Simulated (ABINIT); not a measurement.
Crystal: MnSe.

```
Se Mn
1.0
     0.00000    2.73429    2.73429
     2.73429    0.00000    2.73429
     2.73429    2.73429    0.00000
Se Mn
1 1
Direct
  0.50000 0.50000 0.50000
  0.00000 0.00000 0.00000
```

The cell is a database's computed one.

Base run:

```yaml
Program: ABINIT 10.8.3 (patched build)
Functional: PBEsol
Potentials_or_basis: JTH PAW PBE v2.0
Cutoff: 707 eV
k_mesh: 10 × 10 × 10
Occupations: fermi-dirac, width 0.05 eV
Spin: collinear spin, ferromagnetic start
Starting_moments: "[0.0, 4.0] μB"
```

Its results: band gap on the k mesh none (metal or under the smearing width); pressure -5.6 GPa; net moment 4.75 μB per cell; site moments Se +0.10; Mn +4.14 μB.

Problem. After a change of settings the same cell gave: band gap on the k mesh none (metal or under the smearing width); pressure -1.9 GPa; net moment 4.76 μB per cell; site moments Se +0.11; Mn +4.16 μB. Which change was it?
A. functional from PBEsol to revPBE; k mesh from 10 × 10 × 10 to 8 × 8 × 8
B. functional from PBEsol to HCTH407; k mesh from 10 × 10 × 10 to 8 × 8 × 8
C. k mesh from 10 × 10 × 10 to 3 × 3 × 3
D. functional from PBEsol to PBE

Solution. D.

PBE binds less tightly than PBEsol, so the same cell stands under more pressure.

Caveats: a cell with one magnetic atom can't hold antiferromagnetic order, which such compounds often take; semilocal functionals often make such compounds metallic where correlation or magnetic order opens a gap, which also shifts bond lengths; the PAW data sets were made with another functional, which shifts forces and pressure a little (some runs).

Cost: 8 timed runs behind this (inputs of 2 atoms) took 21 s to 5.3 min of wall time each (median 2.6 min), on one thread of Arm Neoverse V1. For example: PBEsol single point (3 runs), 41 s to 2.8 min each; PBE single point (2 runs), 21 s to 2.5 min each; revPBE band structure, 4 min; HCTH407 band structure, 5.3 min. Launch command: `abinit run.abi > log 2>&1`. Each time covers all that its run computed. The hosts were shared with other jobs.
